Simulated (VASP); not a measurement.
A calculation with VASP 6.6.1 of Li2S (native input, structure from a POSCAR):

Contents of INCAR:

```
SYSTEM = Li2S
PREC = Accurate ; ENCUT = 520
EDIFF = 1E-7 ; ISMEAR = 0
SIGMA = 0.02 ; LREAL = .False.
LASPH = .True. ; NELM = 80
ALGO = Normal ; ISIF = 2
LWAVE = .False. ; LCHARG = .True.
GGA = CA ; LELF = .True.
LVHAR = .True. ; NBANDS = 21
```

The input KPOINTS:

```
regular mesh
0
Gamma
  8 8 4
  0 0 0
```

The input POSCAR:

```
Li2S
1.0
    3.9293119951      0.0000000000      0.0000000000
   -1.9646559975      3.4028840071      0.0000000000
    0.0000000000      0.0000000000      7.1071350000
S Li
2 4
Direct
    0.6666666667      0.3333333333      0.7500000000
    0.3333333333      0.6666666667      0.2500000000
    0.3333333333      0.6666666667      0.5921250000
    0.3333333333      0.6666666667      0.9078750000
    0.6666666667      0.3333333333      0.4078750000
    0.6666666667      0.3333333333      0.0921250000
```

Potentials or basis: VASP PAW LDA potentials, release 54 (S, Li_sv).

Run with:

```bash
$ cat potpaw_LDA.54/S/POTCAR potpaw_LDA.54/Li_sv/POTCAR > POTCAR
$ mpirun -np 1 vasp_std > vasp.out
```

The cell comes from a database or a generator and needn't be the stable form of this composition.

Write the same calculation in another form: ASE script, structure from a POSCAR.

As run:

run.py

```python
from ase.calculators.vasp import Vasp
from ase.dft.bandgap import bandgap
from ase.io import read

atoms = read('POSCAR')
calc = Vasp(
    directory='calc',
    xc='lda',
    pp='LDA',
    setups='recommended',
    pp_version='54',
    prec='Accurate',
    encut=520,
    ediff=1e-07,
    ismear=0,
    sigma=0.02,
    lreal=False,
    lasph=True,
    nelm=80,
    algo='Fast',
    isif=2,
    lwave=False,
    lcharg=False,
    kpts=[8, 8, 4],
    gamma=True,
    nbands=21,
)
atoms.calc = calc

print('energy (eV):', atoms.get_potential_energy())
print('free energy (eV):', atoms.get_potential_energy(force_consistent=True))
print('forces (eV/A):')
print(atoms.get_forces())
print('stress (eV/A^3, Voigt):', atoms.get_stress())
print('Fermi level (eV):', calc.get_fermi_level())
gap, top, bottom = bandgap(calc)
print('band gap (eV):', gap, 'from (spin, k, band)', top, 'to', bottom)
```

POSCAR

```
Li2S
1.0
    3.9293119951      0.0000000000      0.0000000000
   -1.9646559975      3.4028840071      0.0000000000
    0.0000000000      0.0000000000      7.1071350000
S Li
2 4
Direct
    0.6666666667      0.3333333333      0.7500000000
    0.3333333333      0.6666666667      0.2500000000
    0.3333333333      0.6666666667      0.5921250000
    0.3333333333      0.6666666667      0.9078750000
    0.6666666667      0.3333333333      0.4078750000
    0.6666666667      0.3333333333      0.0921250000
```

Potentials or basis: VASP PAW LDA potentials, release 54 (S, Li_sv).

Command:

```console
$ python run.py
```

Both were run:

|  | native input, structure from a POSCAR | ASE script, structure from a POSCAR |
| --- | --- | --- |
| Band gap on the k mesh | 3.05 eV, indirect (least direct gap 3.36 eV) | 3.05 eV, indirect (least direct gap 3.36 eV) |

Keys that steer only the numerical path or the files written may differ.

Cost: of two timed runs behind this (LDA single point; inputs of 6 atoms), the shorter took 2.3 min of wall time and the longer 4.2 min, on one MPI rank of Intel Xeon Platinum 8175M (Skylake/Cascade Lake). The hosts were shared with other jobs, which can slow a run.
